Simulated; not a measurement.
**A crystal of composition CF4 at more than one level of theory**

Plane-wave PAW calculations, scalar-relativistic unless spin-orbit coupling is named; Γ-centred meshes, relaxations with the symmetry kept. Pressure is positive in compression. No spin polarisation at the first level.

Plane waves to 420 eV, a k mesh through Γ of 6×6×4 on the computed 10-atom cell and Gaussian smearing (0.02 eV); no spin polarisation.

Structure relaxed with PBE+D3(BJ):

```
C F
1.0
     4.39157   -2.24660   -0.01396
     4.39157    2.24660   -0.01396
    -4.33746    0.00000    7.56988
C F
2 8
Direct
  0.42271 0.57729 0.75000
  0.57729 0.42271 0.25000
  0.22264 0.72095 0.61321
  0.27905 0.77736 0.88679
  0.77736 0.27905 0.38679
  0.72095 0.22264 0.11321
  0.45360 0.26508 0.70371
  0.73492 0.54640 0.79629
  0.54640 0.73492 0.29629
  0.26508 0.45360 0.20371
```

| level | cell | cutoff (eV) | k mesh | primitive cell | V (Å³/atom) | P (GPa; residual where relaxed) | gap on mesh (eV) |
| --- | --- | --- | --- | --- | --- | --- | --- |
| PBE+D3(BJ) | relaxed | 420 | 6×6×4 | a = 4.93 Å, b = 4.93 Å, c = 8.72 Å, α = 116.43°, β = 116.43°, γ = 54.19° | 14.9 | 0.01 | 9.10 |
| r2SCAN+D3(BJ) | relaxed | 500 | 6×6×4 | a = 4.67 Å, b = 4.67 Å, c = 8.33 Å, α = 116.82°, β = 116.82°, γ = 53.70° | 12.7 | 0.00 | 10.47 |

The volumes differ by 17 %: in a crystal of weakly bound units the cell follows the treatment of dispersion. All levels here carry a dispersion correction, so this is the spread between functionals with their corrections.

The D3 damping used with r2SCAN was fitted together with a three-body term that is left out here.

Cost: 2 runs of about 6.4 core-minutes in all, on Arm Neoverse V2 (shared hosts).